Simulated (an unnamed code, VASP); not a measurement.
# BP: VASP beside the unnamed code

```xyz
4
Lattice="3.1883 0.0000 0.0000 -1.5942 2.7612 0.0000 0.0000 0.0000 5.2901" Properties=species:S:1:pos:R:3 pbc="T T T"
P    -0.0234    1.8299    1.9830
P     1.5781    0.9306    4.6566
B    -0.0108    1.8375    0.0387
B     1.6090    0.9235    2.6470
```

Change from the starting cell: atoms moved at random, drawn with an rms of 0.05 Å.

Alike in both runs: task single point; functional PBE; k mesh 10 × 10 × 5; occupations fermi-dirac, width 0.05 eV; no spin polarisation.

|  | VASP | unnamed code |
| --- | --- | --- |
| version | VASP 6.6.1 | unnamed code |
| potentials or method | VASP PAW PBE potentials, release 64 (P, B) | unnamed-code PAW |
| plane-wave cutoff (eV) | 520 | 420 |
| valence electrons in the cell | 16 | 16 |

VASP gave:

```
gap on the k mesh at the Fermi level (eV)       : 0.98
least direct gap on the mesh (eV)               : 2.46
pressure (GPa)                                  : 1.6
largest component of the traceless stress (GPa) : 0.90
rms of the force components (eV/Å)              : 0.410
```

Q: What did the unnamed code give for the same quantities?

A: gap on the k mesh at the Fermi level (eV): 0.99; least direct gap on the mesh (eV): 2.46; pressure (GPa): 1.9; largest component of the traceless stress (GPa): 0.90; rms of the force components (eV/Å): 0.412.

Atom by atom the forces differ by 0.002 eV/Å (rms over components).

Caveats: an odd mesh through Γ misses points on the zone boundary, where band edges often lie (VASP); odd divisions of the mesh miss points on the zone boundary, where band edges often lie, so the gap on the mesh can be too wide (unnamed code).

Run times:

- unnamed code: 5.3 s of wall time on 2 threads of an Arm Neoverse V2, started by `dft run input.yaml --threads 2 --pin off --max-ram 5120MiB --backend cpu --events-out ev --progress --plain --runs-dir out`.

Each time is that of a single run on a host shared with other jobs, which can slow it. A time includes anything else that the run computed. The unnamed code was a development build. These times show the scale of the cost.
